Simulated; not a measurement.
BaLa₂In₂O₇: field gradients at two levels of theory

Cell: an entry of the Crystallography Open Database (COD), its atoms then relaxed with PBE in this cell.

Space group P4_2/mnm (No. 136); a = 5.9141, c = 20.8310 Å.

| site | Wyckoff | site symmetry | x | y | z |
| --- | --- | --- | --- | --- | --- |
| Ba | 4f | m.2m | 0.2591 | 0.2591 | 0.0000 |
| La | 8j | ..m | 0.2750 | 0.2750 | 0.1852 |
| In | 8j | ..m | 0.2588 | 0.2588 | 0.3991 |
| O21 | 4e | 2.mm | 0.0000 | 0.0000 | 0.1350 |
| O25 | 8j | ..m | 0.1846 | 0.1846 | 0.2894 |
| O33 | 4e | 2.mm | 0.0000 | 0.0000 | 0.4103 |
| O37 | 8h | 2.. | 0.0000 | 0.5000 | 0.1139 |
| O45 | 4g | m.2m | 0.8024 | 0.1976 | 0.0000 |

One atom of each set is listed.

First run. Computed with an electronic-structure code: DFT, PBE, plane waves and PAW, scalar-relativistic, 420 eV cutoff, Γ-centred 4×4×1 k-points, Fermi–Dirac smearing 0.02 eV.

| site | V_zz (10²¹ V/m²) | η |
| --- | --- | --- |
| Ba | -14.20 | 0.28 |
| La | 9.12 | 0.90 |
| In | 5.34 | 0.58 |
| O21 | 5.18 | 0.32 |
| O25 | -1.38 | 0.68 |
| O33 | 6.09 | 0.07 |
| O37 | 5.78 | 0.01 |
| O45 | 8.02 | 0.06 |

Second run. The same atoms and settings, except that the functional is r2SCAN and the cutoff is 500 eV.

(1) What does the second run give?

## Answers

(1) 

```tsv
site	V_zz	η	change of V_zz
Ba	-14.77	0.28	-0.57
La	9.39	0.91	+0.27
In	5.43	0.58	+0.09
O21	4.87	0.39	-0.31
O25	-1.39	0.49	-0.01
O33	5.96	0.07	-0.13
O37	5.50	0.01	-0.28
O45	7.78	0.06	-0.24
```

The largest change of V_zz is on Ba, from -14.20 to -14.77. In per cent, |V_zz| changes by +4 on Ba, +3 on La, +2 on In, -6 to 0 on O (all sites that start above 0.5). Where |V_zz| stays above 0.1, η moves most on O25, from 0.68 to 0.49.

Without spin–orbit coupling (the program notes it for Ba, In and La) the gradients can shift by some per cent, and by up to a factor of two, as the program warns.
For the first run: At this cell the principal stresses reach 5 GPa in size with PBE, which can matter for small gradients.

Of two timed runs behind this (inputs of 48 atoms), the shorter needed 4.8 min of wall time and the longer 13 min, on one thread of Intel Xeon Platinum 8175M (Skylake/Cascade Lake). Launch command: `dft run input.yaml --threads 1 --pin off --max-ram 3072MiB --backend cpu --events-out ev --progress --plain --runs-dir out`. The hosts were shared, so the times are rough. The program was a development build.
